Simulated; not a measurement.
Cell and atoms are relaxed with the symmetry kept. Start:

```yaml
crystal:
  lattice:
    - [2.10293, 1.21413, 9.72598]
    - [-2.10293, 1.21413, 9.72598]
    - [0.00000, -2.42825, 9.72598]
  atoms:
    - { symbol: Bi, position: [0.40606, 0.40606, 0.40606] }
    - { symbol: Bi, position: [0.59394, 0.59394, 0.59394] }
    - { symbol: Te, position: [0.00000, 0.00000, 0.00000] }
    - { symbol: Se, position: [0.20768, 0.20768, 0.20768] }
    - { symbol: Se, position: [0.79232, 0.79232, 0.79232] }
```

All numbers below come from DFT PBE+D3(BJ), scalar-relativistic, plane waves, PAW.

Cutoff 420 eV; k points 12×12×12 on the computed 5-atom cell (Γ-centred); Gaussian smearing, width 0.02 eV; no spin polarisation.

Task: What does it relax to?

Result: The volume goes up by 0.17 Å³/atom to 29.97 Å³/atom, and the energy falls by 0.7 meV/atom. Final structure:
```
CELL_PARAMETERS angstrom
2.11586 1.22159 9.66313
-2.11586 1.22159 9.66313
0.00000 -2.44319 9.66313
ATOMIC_POSITIONS crystal
Bi 0.40605 0.40605 0.40605
Bi 0.59395 0.59395 0.59395
Te 0.00000 0.00000 0.00000
Se 0.20817 0.20817 0.20817
Se 0.79183 0.79183 0.79183
```

Course of the relaxation (steps run on the plane waves of an earlier cell, and the basis is chosen afresh near the end, so energy and pressure can step there; trial steps that raised the energy were taken back; energies are free energies):

```
step E − E_final (meV/atom) largest force component (eV/Å) P (GPa) V (Å³/atom)
   1                     0.7                           0.066     0.13        29.80
   2                     0.2                           0.050     0.00        30.03
   3                     0.0                           0.013    -0.03        29.99
   4                     0.0                           0.002    -0.01        29.97
   5                     0.0                           0.002    -0.01        29.97
```

Spin–orbit coupling is left out, which can shift energies with elements as heavy as these.

A run of the PBE+D3(BJ) cell relaxation behind this (5 atoms in its input) took 8.5 min of wall time on one thread of Arm Neoverse V1, with a peak memory of 1.1 GiB. Launch command: `dft run input.yaml --threads 1 --pin off --max-ram 2560MiB --backend cpu --events-out ev --progress --plain --runs-dir out`. The host was shared, and the program was a development build.
